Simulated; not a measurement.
ZnCo3C:

```
Zn Co C
1.0
     3.72695    0.00000    0.00000
     0.00000    3.72695    0.00000
     0.00000    0.00000    3.72695
Zn Co C
1 3 1
Cartesian
  0.0000 0.0000 0.0000
  1.8635 0.0000 1.8635
  1.8635 1.8635 0.0000
  0.0000 1.8635 1.8635
  1.8635 1.8635 1.8635
```

The cell comes from a database or a generator and needn't be the stable form of this composition.

Alike in all runs: program unnamed; functional PBE; potentials or basis built-in PAW; cutoff 420 eV (not typed: the program's choice for these potentials); k mesh 6 × 6 × 6; occupations fermi-dirac, width 0.05 eV.

The same cell was started in several ways:

```csv
start,free energy over the lowest (meV/atom),net moment (μB),site or absolute moments (μB),gap
"collinear spin, ferromagnetic start of up to 0.5 μB; fixed moment 1.5",0.3,1.50,Zn -0.02; Co +0.51; C -0.04,-
"collinear spin, ferromagnetic start of up to 4 μB; fixed moment 12",3101.8,12.00,Zn +0.66; Co +2.73; C +0.74,-
"collinear spin, program default start; fixed moment 0",0.0,0.00,-,-
"collinear spin, ferromagnetic start of up to 2.5 μB; fixed moment 7.5",784.4,7.50,Zn +0.18; Co +2.04; C +0.27,-
"collinear spin, ferromagnetic start of up to 1.5 μB; fixed moment 4.5",121.3,4.50,Zn -0.02; Co +1.38; C +0.05,-
"collinear spin, ferromagnetic start of up to 3 μB; fixed moment 9",1413.2,9.00,Zn +0.32; Co +2.31; C +0.40,-
"collinear spin, ferromagnetic start of up to 1 μB; fixed moment 3",36.4,3.00,Zn -0.03; Co +0.97; C -0.03,-
"collinear spin, ferromagnetic start of up to 2 μB; fixed moment 6",336.7,6.00,Zn +0.02; Co +1.74; C +0.17,-
```

All polarised runs hold their moment fixed, so the table maps the energy against it. A still lower state may exist.

Caveats: the total moment is fixed, so each spin has its own Fermi level.

Time and hardware: 8 timed runs behind this (PBE single point; inputs of 5 atoms) needed 2.3 to 4.8 s of wall time each (median 3.7 s), on 2 threads of Intel Xeon Platinum 8259CL (Skylake/Cascade Lake). Launch command: `dft run input.yaml --threads 2 --pin off --max-ram 5632MiB --backend cpu --events-out ev --progress --plain --runs-dir out`. The hosts were shared, so the times are rough. The program was a development build.
